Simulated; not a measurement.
# YbNi2 (Fd-3m): notebook

One crystal, YbNi2, is run at these levels: PBE; tasks: single point.

All numbers are computed with an electronic-structure code; they aren't measurements. Logs are shortened: lines on timing, memory, paths and dates and some standing lists are left out, and cuts for length are marked.

## (1) The structure

It takes space group Fd-3m (No. 227, cubic). The conventional cell has a = 7.099 Å, b = 7.099 Å, c = 7.099 Å, α = 90.00°, β = 90.00°, γ = 90.00°. Yb (site symmetry -43m) has 12 Ni at 2.94 Å and 4 Yb at 3.07 Å as nearest neighbours. Ni (site symmetry -3m) is surrounded by 6 Ni at 2.51 Å.

## (2) Single point, PBE, collinear spin, ferromagnetic start

File input.yaml:

```yaml
crystal:
  lattice:
    - [0.0, 3.5495, 3.5495]
    - [3.5495, 0.0, 3.5495]
    - [3.5495, 3.5495, 0.0]
  atoms:
    - { symbol: Yb, position: [0.75, 0.75, 0.75], spin: 1.0 }
    - { symbol: Yb, position: [0.5, 0.5, 0.5], spin: 1.0 }
    - { symbol: Ni, position: [0.125, 0.625, 0.125], spin: 1.0 }
    - { symbol: Ni, position: [0.125, 0.125, 0.625], spin: 1.0 }
    - { symbol: Ni, position: [0.625, 0.125, 0.125], spin: 1.0 }
    - { symbol: Ni, position: [0.125, 0.125, 0.125], spin: 1.0 }
hamiltonian:
  xc: pbe
  pseudopotentials: { kind: paw }
magnetization:
  spin_polarized: true
  initial_magnetization: 6.0
  spin_locking: { lock_magnetization: hard }
kpoints:
  mp_grid: { grid: [6, 6, 6] }
scf:
  occupations: { method: fermi_dirac, width: 0.05 }
  lower_state_search: "off"
output:
  forces: true
  stress: true
  eigenvalues: true
```

Potentials or basis: built-in PAW.

Started as:

```
$ dft run input.yaml --threads 2 --pin off --max-ram 5632MiB --backend cpu --events-out ev --progress --plain --runs-dir out
```

The program printed:

```text
Warning: output.stress: scf.convergence.dr2_threshold = 1e-7 eV (the SCF's general default) is looser than the 6e-10 eV advised for a printed stress (1e-10 eV for each atom of the cell: 6). What an SCF threshold leaves in a stress goes as its square root, and in the free energy as the threshold itself, and one threshold admits the most on a small cell: of the crystals measured, under no hybrid functional and no lock of the moments, on runs that ended without the residual-converged pass, on stresses that held no estimate of that error, the worst erred by over 100 MPa in a component at 1e-7 eV an atom and by under 5 at 1e-10. Set scf.convergence.dr2_threshold to 6e-10 eV or tighter. The threshold is an SCF's pass mark: one that does not reach it within its budget of iterations ends unconverged, or closes short of it on a stop that the run arms, and scf.convergence.dr2_threshold's page says what that costs each kind of run
Warning: RAYON_NUM_THREADS=2 ignored (pool sized by the plan → 2); use --threads N
Engine: dft, aarch64-unknown-linux-gnu
Pseudopotentials: kind: paw
Pseudopotential: Yb, paw, valence charge 24, recommended cutoff 420 eV (normal), Yb.paw
Pseudopotential: Ni, paw, valence charge 18, recommended cutoff 420 eV (normal), Ni.paw
Functional definition: PBE
  parameter kappa = 0.804
  parameter beta = 0.06672455060314922
  exchange = pbe_x(kappa = kappa, mu = beta*pi^2/3)
  correlation = pbe_c(beta = beta)
Crystal: 6 atoms, lattice volume = 89.440 Å³
Basis set: ecut = 420 eV, 1807 PW (Γ), exchange–correlation on 72×72×72 points (8 copies of the dense FFT grid, shifted against one another)
Bands: 76, of which v1, the nominal top of the filled ones, is band 60 counted from 1 (59 counted from 0)
Symmetry: 48 space group operations
Space group: Fd-3m (ITA 227), of the structure as read, at distance tolerance 4.5e-5 Å
Magnetic group: BNS 227.128 (UNI 1630), of the structure as read, at distance tolerance 4.5e-5 Å
k-points: 16 of 216
Non-local potential: Yb, projectors of the file, l = 0: 3, l = 1: 2, l = 2: 2, l = 3: 3
Non-local potential: Ni, projectors of the file, l = 0: 3, l = 1: 2, l = 2: 3, l = 3: 1
PAW form: soft (Blöchl's): semilocal exchange-correlation on the pseudo side does not see the compensation charge
PAW one-centre angular grid: Yb, 590 points (default); XC on 64 Gauss nodes
PAW one-centre angular grid: Ni, 590 points (default); XC on 64 Gauss nodes
Initial density: superposition of atomic densities (chi_scale 0.1, normalization cell)
Starting moments: Σ|m| = 6 μB on 6 of 6 sites
Initial wavefunctions: pseudopotential atomic-orbital guess
Functional: x = pbe(κ = 0.804, μ = 0.2195149727645171), c = pbe(β = 0.06672455060314922)
SCF iter   1: F=—  HF=-50962.757150 eV  |F-HF|=—  |Δ(HF+E_count)|=         —  Δρ=4.83e-1 (↑1.15e-1 ↓4.83e-1)  dr2=3.39e2  dr2_m=2.80e1  M=6.000 μB ∫|m|=6.330 μB  β_m=0.30  ethr=3.10e-3  ⟨swp⟩=5.5  Hψ=10260  notcnv=0  defer=4
[... 15 lines left out ...]
SCF iter  15: F=—  HF=-50948.544831 eV  |F-HF|=—  |Δ(HF+E_count)|=   4.00e-5  Δρ=7.25e-4 (↑9.16e-5 ↓7.25e-4)  dr2=4.81e-4  dr2_m=1.16e-4  M=6.000 μB ∫|m|=6.000 μB  β_m=0.70  ethr=5.48e-9  ⟨swp⟩=2.6  Hψ=4457  notcnv=0  defer=185
SCF iter  16: F=—  HF=-50948.544820 eV  |F-HF|=—  |Δ(HF+E_count)|=   1.13e-5  Δρ=2.52e-4 (↑5.19e-5 ↓2.52e-4)  dr2=8.04e-5  dr2_m=8.82e-6  M=6.000 μB ∫|m|=6.000 μB  β_m=0.52  ethr=5.48e-9  ⟨swp⟩=2.2  Hψ=4247  notcnv=0  defer=185
SCF iter  17: F=—  HF=-50948.544818 eV  |F-HF|=—  |Δ(HF+E_count)|=   1.48e-6  Δρ=9.77e-5 (↑6.81e-6 ↓9.77e-5)  dr2=8.52e-6  dr2_m=1.95e-6  M=6.000 μB ∫|m|=6.000 μB  β_m=0.73  ethr=5.48e-9  ⟨swp⟩=2.0  Hψ=3715  notcnv=0  defer=185
SCF iter  18: F=—  HF=-50948.544818 eV  |F-HF|=—  |Δ(HF+E_count)|=   1.62e-7  Δρ=2.01e-5 (↑7.83e-6 ↓2.01e-5)  dr2=6.47e-7  dr2_m=3.94e-8  M=6.000 μB ∫|m|=6.000 μB  β_m=0.86  ethr=5.48e-9  ⟨swp⟩=1.2  Hψ=2259  notcnv=0  defer=185
SCF iter  19: F=—  HF=-50948.544818 eV  |F-HF|=—  |Δ(HF+E_count)|=   2.50e-7  Δρ=7.09e-5 (↑4.73e-6 ↓7.09e-5)  dr2=5.30e-6  dr2_m=9.09e-7  M=6.000 μB ∫|m|=6.000 μB  β_m=0.86  ethr=5.39e-10  ⟨swp⟩=2.0  Hψ=3990  notcnv=0  defer=185
SCF iter  20: F=—  HF=-50948.544819 eV  |F-HF|=—  |Δ(HF+E_count)|=   2.42e-8  Δρ=5.43e-5 (↑3.31e-6 ↓5.43e-5)  dr2=3.10e-6  dr2_m=5.40e-7  M=6.000 μB ∫|m|=6.000 μB  β_m=0.93  ethr=5.39e-10  ⟨swp⟩=1.0  Hψ=2247  notcnv=0  defer=185
SCF iter  21: F=-50948.544818 eV  HF=-50948.544818 eV  |F-HF|=6.20e-8  |Δ(HF+E_count)|=   4.55e-8  Δρ=6.58e-6 (↑6.39e-7 ↓6.58e-6)  dr2=5.01e-8  dr2_m=7.38e-9  M=6.000 μB ∫|m|=6.000 μB  ethr=8.33e-11  ⟨swp⟩=11.8  Hψ=12279  notcnv=0
SCF 1 converged in 21 iterations: F = -50948.544818 eV  dr2 = 5.01e-8
SCF converged after 21 iterations
Stability checked in part: among states of this total moment the steps that led to this state did not find it unstable. No probe was made; neither looks for a lower state of another moment (fixed_total_moment; see scf.lower_state_search)
Magnetization: 6.0000 μB (63.0000 up, 57.0000 down)
Absolute magnetization: 6.0000 μB (∫|ρ↑−ρ↓|, with the PAW one-centre terms)
Spin contamination: 0.0169 ħ² per cell (⟨S²⟩ above its minimum at these occupations)
Per-site moments (μB) at R_I (Å): [(0.6871290482232946, 1.2140245933784195), (0.687129048223294, 1.2140245933784195), (0.958124552431333, 1.0353236519264306), (0.958124552431333, 1.0353236519264306), (0.9581245524313324, 1.0353236519264306), (0.9581245524313322, 1.0353236519264306)]
Free energy (F): -50948.544818 eV
Harris-Foulkes:  -50948.544818 eV  (|F-HF|=6.20e-8)
Internal energy: -50948.370434 eV  (E = F + TS)
E sigma→0 (E₀):  -50948.457626 eV
Entropy (-TS):   -0.174385 eV (-29.064 meV/atom)
Fermi energy:    17.844186 (↑ 18.687293, ↓ 17.001078) eV
--- Per-component energies (eV) ---
  E_band       = -871.875995
  E_kinetic    = 1864.989109
  E_local      = -24476.792198  (includes V_loc(G=0)·N_el)
  E_nonlocal   = 3581.892491
  E_hartree    = 10415.058941
  E_xc         = -679.317705
  E_vxc        = -861.870102  (∫ρ·V_xc dr)
  E_paw        = -21191.504805  (= ΣΔE_a)
  E_vpaw       = -1810.215785  (= ΣTr[D̂ρ^β])
  E_aug_tail   = 0.002051  (compensation charges beyond the density's cutoff)
  E_ewald      = -20462.698318
  E_smearing   = -0.174385  (= −TS)
  E_closure    = 0.000000  (closes the sum)
  Σ components = -50948.544818   (vs F -50948.544818, Δ=0.00e0)
--- Forces (eV/Å), atoms counted from 1 ---
  atom   1  Yb     0.00000000     0.00000000    -0.00000000
  atom   2  Yb     0.00000000    -0.00000000    -0.00000000
  atom   3  Ni     0.00000000    -0.00000000     0.00000000
  atom   4  Ni     0.00000000    -0.00000000     0.00000000
  atom   5  Ni     0.00000000    -0.00000000    -0.00000000
  atom   6  Ni     0.00000000    -0.00000000     0.00000000
  max |Σ_I F_I| component: 8.10e-18 eV/Å
--- Stress (GPa, compression-positive) ---
        7.390397       0.000000       0.000000
        0.000000       7.390397      -0.000000
        0.000000      -0.000000       7.390397
  P = ⅓ Tr σ = 7.3904 GPa (73.904 kbar)
--- Band table (eV; the first three rows and the last of 32) ---
  k-point 0 ↑: bands = ["-86.3613", "-86.3417", "-86.3417", "-86.3417", "-46.9948", "-46.8621", "-46.8621", "-46.8621", "-46.6546", "-46.6546", "-46.6397", "-46.6397", "-46.6397", "-46.5985", "-46.5985", "-46.5985", "-34.1300", "-34.0101", "-6.5387", "-6.5387", "-6.5387", "-6.0618", "-6.0618", "-6.0618", "9.7295", "13.1776", "13.4878", "13.4878", "13.4878", "14.3400", "14.3400", "14.5497", "14.5497", "14.5497", "15.7382", "15.7382", "15.7382", "15.8230", "15.8230", "15.8230", "15.8740", "15.8740", "16.2445", "16.2445", "16.2445", "16.2594", "16.3191", "16.3191", "16.3191", "16.3486", "16.3737", "16.3737", "16.3737", "16.4528", "16.4528", "16.4528", "16.6228", "16.6228", "16.6228", "17.1438", "17.1438", "17.7644", "17.7644", "17.7644", "18.0787", "19.7053", "19.7053", "19.7053", "24.1401", "25.0138", "25.0138", "25.4548", "25.4548", "25.4548", "28.0114", "28.0114"]
  k-point 1 ↑: bands = ["-86.3604", "-86.3427", "-86.3417", "-86.3417", "-46.9880", "-46.8673", "-46.8613", "-46.8613", "-46.6531", "-46.6531", "-46.6416", "-46.6388", "-46.6388", "-46.6018", "-46.6018", "-46.5985", "-34.1241", "-34.0160", "-6.5541", "-6.5541", "-6.5406", "-6.0665", "-6.0455", "-6.0455", "10.0523", "13.2437", "13.5421", "13.5421", "13.5514", "14.3745", "14.3745", "14.4097", "14.5730", "14.5730", "15.5803", "15.6597", "15.6597", "15.6988", "15.6988", "15.7902", "15.8338", "15.8338", "16.1873", "16.1899", "16.1899", "16.2384", "16.2668", "16.2668", "16.2771", "16.3169", "16.3169", "16.3247", "16.3836", "16.3836", "16.4037", "16.4037", "16.4152", "16.4472", "16.6234", "16.8905", "17.6356", "17.6356", "17.7356", "18.0890", "18.0890", "19.7142", "19.7142", "20.6708", "24.6732", "24.7391", "24.7391", "25.2319", "25.5598", "25.5598", "26.8449", "26.8449"]
  k-point 2 ↑: bands = ["-86.3580", "-86.3451", "-86.3417", "-86.3417", "-46.9716", "-46.8801", "-46.8595", "-46.8595", "-46.6503", "-46.6503", "-46.6454", "-46.6353", "-46.6353", "-46.6098", "-46.6098", "-46.5985", "-34.1095", "-34.0305", "-6.5822", "-6.5822", "-6.5523", "-6.0670", "-6.0156", "-6.0156", "10.9284", "13.1469", "13.6736", "13.6736", "13.8382", "14.0485", "14.4765", "14.4765", "14.6813", "14.6813", "15.1335", "15.2351", "15.2731", "15.2731", "15.4144", "15.4144", "15.7343", "15.7980", "15.7980", "15.9510", "15.9510", "16.1788", "16.2445", "16.2445", "16.3187", "16.3187", "16.3193", "16.3335", "16.3397", "16.3655", "16.3655", "16.4150", "16.4150", "16.4287", "16.4586", "16.6245", "17.9060", "18.2122", "18.2122", "18.6255", "18.6255", "19.7429", "19.7429", "20.9464", "24.1156", "24.1156", "24.5021", "25.6939", "25.6939", "25.7807", "26.1861", "26.1861"]
  k-point 15 ↓: bands = ["-85.2692", "-85.2692", "-85.2591", "-85.2591", "-45.7422", "-45.7422", "-45.6780", "-45.6780", "-45.6561", "-45.6561", "-45.6458", "-45.6458", "-45.6294", "-45.6294", "-45.6163", "-45.6163", "-33.7845", "-33.7845", "-6.4065", "-6.4065", "-6.0574", "-6.0574", "-5.6898", "-5.6898", "13.0945", "13.0945", "14.5020", "14.5020", "15.0837", "15.0837", "15.2371", "15.2371", "15.3628", "15.3628", "15.6440", "15.6440", "15.8428", "15.8428", "15.9452", "15.9452", "16.2752", "16.2752", "16.5401", "16.5401", "16.7028", "16.7028", "16.7185", "16.7185", "16.7969", "16.7969", "16.8067", "16.8067", "16.8324", "16.8324", "16.8682", "16.8682", "16.9199", "16.9199", "17.0943", "17.0943", "17.7704", "17.7704", "19.7906", "19.7906", "20.5933", "20.5933", "21.5774", "21.5774", "23.1645", "23.1645", "23.8776", "23.8776", "26.4850", "26.4850", "27.8938", "27.8938"]
```

Run time: 20 s. Hardware: 2 threads of Arm Neoverse V1, shared host; peak memory 0.49 GiB.

Results:

```
Free energy     : -50948.5448 eV
Pressure        : 7.4 GPa
Net moment      : 6.00 μB per cell
Absolute moment : 6.00 μB per cell
Site moments    : Yb +0.69; Ni +0.96 μB
```

Caveat: spin-orbit coupling is left out, which moves the levels of the heavy elements; the total moment is fixed, so each spin has its own Fermi level; without U or exact exchange the f levels are misplaced, which can close gaps and shift moments and volumes; the thresholds are loose for stress. The state reached can hang on the start; a lower one may exist.

## (3) Single point, PBE, collinear spin, ferromagnetic start

File input.yaml:

```yaml
crystal:
  lattice:
    - [0.0, 3.5495, 3.5495]
    - [3.5495, 0.0, 3.5495]
    - [3.5495, 3.5495, 0.0]
  atoms:
    - { symbol: Yb, position: [0.75, 0.75, 0.75], spin: 1.25 }
    - { symbol: Yb, position: [0.5, 0.5, 0.5], spin: 1.25 }
    - { symbol: Ni, position: [0.125, 0.625, 0.125], spin: 1.25 }
    - { symbol: Ni, position: [0.125, 0.125, 0.625], spin: 1.25 }
    - { symbol: Ni, position: [0.625, 0.125, 0.125], spin: 1.25 }
    - { symbol: Ni, position: [0.125, 0.125, 0.125], spin: 1.25 }
hamiltonian:
  xc: pbe
  pseudopotentials: { kind: paw }
magnetization:
  spin_polarized: true
  initial_magnetization: 7.5
  spin_locking: { lock_magnetization: hard }
kpoints:
  mp_grid: { grid: [6, 6, 6] }
scf:
  occupations: { method: fermi_dirac, width: 0.05 }
  lower_state_search: "off"
output:
  forces: true
  stress: true
  eigenvalues: true
  write_density: true
  write_potential: true
  elf: true
  volumetric_format: npy
```

Potentials or basis: built-in PAW.

Started as:

```
$ dft run input.yaml --threads 2 --pin off --max-ram 5632MiB --backend cpu --events-out ev --progress --plain --runs-dir out
```

Run time: 24 s. Hardware: 2 threads of Arm Neoverse V1, shared host; peak memory 0.5 GiB.

The run converged. Its results:

```yaml
Free_energy: -50947.1010 eV
Pressure: 9.2 GPa
Net_moment: 7.50 μB per cell
Absolute_moment: 7.50 μB per cell
Site_moments: Yb +0.87; Ni +1.14 μB
```

Caveat: spin-orbit coupling is left out, which moves the levels of the heavy elements; the total moment is fixed, so each spin has its own Fermi level; without U or exact exchange the f levels are misplaced, which can close gaps and shift moments and volumes; the thresholds are loose for stress. The state reached can hang on the start; a lower one may exist.
